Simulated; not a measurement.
# TiNi: strain energy, fitted

TiNi, Pm-3m, a = 2.971 Å. The structure is a COD entry; whether it is the stable form wasn't checked. The program: PBEsol, PAW, 420 eV, Γ-centred 18×18×18 mesh on 2 atoms, Gaussian smearing 0.10 eV; no spin polarisation. Series: biaxial strain in the a-b plane, c and atoms relaxed; x is the strain in per cent. y is the free energy over the unstrained cell, V0 = 13.111 Å³/atom.

```tsv
x (%)	y (meV/atom)
-4.5	?
-3.0	5.24
-1.5	1.10
0.0	0.00
1.5	1.74
3.0	5.06
4.5	9.55
```

Problem. Fit y = c2 x² + c3 x³ to the other rows, turn c2 into a modulus, and predict the missing energy.

Solution. Least squares on the rows shown. y = 0.5503 x² − 0.01511 x³. In eV per unit strain² c2 is 5.503; M is the biaxial modulus (E = M V0 ε²): 5.503 × 160.2 / (13.111) = 67 GPa. The unstrained cell keeps some stress along the strain, worth a slope of 0.22 meV/atom per %, which the form leaves out. With a term in x⁴ added, the coefficient of x² becomes 0.6469, 18 % more, which shows how far this figure hangs on the form. At x = -4.5 the fit asked for gives 12.52 meV/atom. The run gave 10.46 meV/atom, so the fit is 2.06 meV/atom too high, 20 % of the span of the series, against an rms of 0.37 meV/atom on the fitted rows. The row lies outside the fitted range. With a term in x⁴ added, a fit to the same known rows predicts 9.87 meV/atom, so most of the miss is curvature that the known rows already hold.

Spin polarisation was left out, and a magnetic state may lie lower.

Wall time of the runs with 2 atoms in the input, where recorded: PBEsol single point, 4 s; PBEsol cell relaxation (6 runs), 67 s to 1.9 min each. They ran on one thread of Arm Neoverse V2. Launch command: `dft run input.yaml --threads 1 --pin off --max-ram 2560MiB --backend cpu --events-out ev --progress --plain --runs-dir out`. Each time covers all that its run computed. The hosts were shared, so the times are rough. The program was a development build.
